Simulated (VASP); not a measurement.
GeSe:

```xyz
8
Lattice="10.7900 0.0000 0.0000 0.0000 3.8200 0.0000 0.0000 0.0000 4.3800" Properties=species:S:1:pos:R:3 pbc="T T T"
Se    1.5969    0.9550    2.2031
Se    6.9919    0.9550    4.3669
Se    3.7981    2.8650    0.0131
Se    9.1931    2.8650    2.1769
Ge    9.4844    0.9550    0.4643
Ge    4.0894    0.9550    1.7257
Ge    6.7006    2.8650    2.6543
Ge    1.3056    2.8650    3.9157
```

- Program: VASP 6.6.1
- Task: relaxation of cell and atoms
- Functional: PBE
- Potentials or basis: VASP PAW PBE potentials, release 64 (Se, Ge)
- Cutoff: 580 eV
- k mesh: 3 × 7 × 6
- Occupations: fermi-dirac, width 0.05 eV
- Spin: no spin polarisation

At the start: pressure 3.5 GPa; volume 22.57 Å³/atom.

Q: Where does the relaxation end?

A: Over 12 steps the energy falls by 17.0 meV/atom and the volume is 24.60 Å³/atom (+9.0 %); space group Pnma (No. 62, to 0.05 Å).

The path:
| step | energy change (eV) | largest force (eV/Å) | pressure (GPa) | volume (Å³) |
| --- | --- | --- | --- | --- |
| 1 | 0.0000 | 0.2975 | 3.54 | 180.53 |
| 2 | -0.0892 | 0.3441 | -1.15 | 193.88 |
| 3 | -0.1089 | 0.1813 | 0.11 | 189.68 |
| 4 | -0.1165 | 0.1429 | 0.11 | 190.48 |
| 5 | -0.1250 | 0.0737 | 0.10 | 192.31 |
| 6 | -0.1252 | 0.0687 | 0.10 | 192.68 |
| 7 | -0.1289 | 0.0476 | 0.00 | 193.72 |
| 8 | -0.1309 | 0.0370 | -0.12 | 195.18 |
| 9 | -0.1334 | 0.0267 | -0.05 | 195.48 |
| 10 | -0.1358 | 0.0238 | 0.07 | 196.00 |
| 11 | -0.1359 | 0.0270 | 0.12 | 196.17 |
| 12 | -0.1361 | 0.0157 | -0.04 | 196.79 |

Final structure:
```
CELL_PARAMETERS angstrom
11.16962 0.00000 0.00000
0.00000 3.88524 0.00000
0.00000 0.00000 4.53479
ATOMIC_POSITIONS crystal
Se 0.14748 0.25000 0.50613
Se 0.64748 0.25000 0.99387
Se 0.35252 0.75000 0.00613
Se 0.85252 0.75000 0.49387
Ge 0.87456 0.25000 0.11338
Ge 0.37456 0.25000 0.38662
Ge 0.62544 0.75000 0.61338
Ge 0.12544 0.75000 0.88662
```

The PBE cell relaxation behind this (8 atoms in its input) took 12 min of wall time on one MPI rank of Intel Xeon Platinum 8488C (Sapphire Rapids). The command was `mpirun -np 1 vasp_std > vasp.out`. The host was shared, so the time is rough.
